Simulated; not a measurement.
# Li2O with a defect (Na on a Li site): a single-point run

Wanted: field gradients for Li2O with a defect (Na on a Li site).

Method: DFT, PBE, plane-wave PAW, default files, scalar-relativistic.

## Step 1: The structure to begin with

Symmetry: F-43m, No. 216, cubic system. The conventional cell has a = 9.220 Å, b = 9.220 Å, c = 9.220 Å, α = 90.00°, β = 90.00°, γ = 90.00°. Na (site symmetry -43m) is surrounded by 4 O at 2.00 Å. Li (site symmetry 2mm) has 4 O at 2.00 Å as nearest neighbours. Around Li (site symmetry -43m) lie 4 O at 2.00 Å. Around O (site symmetry 3m) lie 7 Li at 2.00 Å and 1 Na at 2.00 Å. O (site symmetry 3m) has 8 Li at 2.00 Å as nearest neighbours.

As a file:

```
CELL_PARAMETERS angstrom
0.00000 4.61000 4.61000
4.61000 0.00000 4.61000
4.61000 4.61000 0.00000
ATOMIC_POSITIONS crystal
Na 0.12500 0.12500 0.12500
Li 0.12500 0.12500 0.62500
Li 0.12500 0.62500 0.12500
Li 0.12500 0.62500 0.62500
Li 0.62500 0.12500 0.12500
Li 0.62500 0.12500 0.62500
Li 0.62500 0.62500 0.12500
Li 0.62500 0.62500 0.62500
Li 0.37500 0.37500 0.37500
Li 0.37500 0.37500 0.87500
Li 0.37500 0.87500 0.37500
Li 0.37500 0.87500 0.87500
Li 0.87500 0.37500 0.37500
Li 0.87500 0.37500 0.87500
Li 0.87500 0.87500 0.37500
Li 0.87500 0.87500 0.87500
O 0.00000 0.00000 0.00000
O 0.00000 0.00000 0.50000
O 0.00000 0.50000 0.00000
O 0.00000 0.50000 0.50000
O 0.50000 0.00000 0.00000
O 0.50000 0.00000 0.50000
O 0.50000 0.50000 0.00000
O 0.50000 0.50000 0.50000
```

## Step 2: The run

input.yaml reads:

```yaml
crystal:
  lattice:
    - [0.0, 4.61, 4.61]
    - [4.61, 0.0, 4.61]
    - [4.61, 4.61, 0.0]
  atoms:
    - { symbol: Na, position: [0.125, 0.125, 0.125] }
    - { symbol: Li, position: [0.125, 0.125, 0.625] }
    - { symbol: Li, position: [0.125, 0.625, 0.125] }
    - { symbol: Li, position: [0.125, 0.625, 0.625] }
    - { symbol: Li, position: [0.625, 0.125, 0.125] }
    - { symbol: Li, position: [0.625, 0.125, 0.625] }
    - { symbol: Li, position: [0.625, 0.625, 0.125] }
    - { symbol: Li, position: [0.625, 0.625, 0.625] }
    - { symbol: Li, position: [0.375, 0.375, 0.375] }
    - { symbol: Li, position: [0.375, 0.375, 0.875] }
    - { symbol: Li, position: [0.375, 0.875, 0.375] }
    - { symbol: Li, position: [0.375, 0.875, 0.875] }
    - { symbol: Li, position: [0.875, 0.375, 0.375] }
    - { symbol: Li, position: [0.875, 0.375, 0.875] }
    - { symbol: Li, position: [0.875, 0.875, 0.375] }
    - { symbol: Li, position: [0.875, 0.875, 0.875] }
    - { symbol: O, position: [0.0, 0.0, 0.0] }
    - { symbol: O, position: [0.0, 0.0, 0.5] }
    - { symbol: O, position: [0.0, 0.5, 0.0] }
    - { symbol: O, position: [0.0, 0.5, 0.5] }
    - { symbol: O, position: [0.5, 0.0, 0.0] }
    - { symbol: O, position: [0.5, 0.0, 0.5] }
    - { symbol: O, position: [0.5, 0.5, 0.0] }
    - { symbol: O, position: [0.5, 0.5, 0.5] }
kpoints:
  mp_grid: { grid: [4, 4, 4] }
scf:
  occupations: { method: fermi_dirac, width: 0.01 }
  mixing: { algorithm: anderson, beta: 0.005, ndim: 1 }
  max_iter: 80
hamiltonian:
  xc: pbe
  pseudopotentials: { kind: paw }
output:
  forces: true
  stress: true
  populations: true
  efg:
    quadrupole_moments_barn: { Na: 0.104, Li: -0.0401, O: -0.02558 }
    contact_densities: true
```

Command:

```
> dft run input.yaml --threads 1 --pin off --max-ram 3072MiB --backend cpu --events-out ev --progress --plain --runs-dir out
```

What happens when this is run?

This run ends as converged. Convergence says nothing about whether the input makes sense.

In the input, scf.mixing.algorithm is anderson; scf.mixing.beta is 0.005; scf.mixing.ndim is 1. The risk: mixing too weak. The residual crept for many cycles and then fell at once, which so weak a step can't do by itself: the program changed its mixing. Several mixing settings were changed at once, so this run can't tell how much each is to blame.

To check: delete scf.mixing.algorithm, scf.mixing.beta and scf.mixing.ndim (the default then holds).

Of two timed runs behind this (inputs of 24 atoms), the shorter took 15 s of wall time and the longer 62 s, on one thread of Arm Neoverse V1. The hosts were shared with other jobs. The program was a development build.
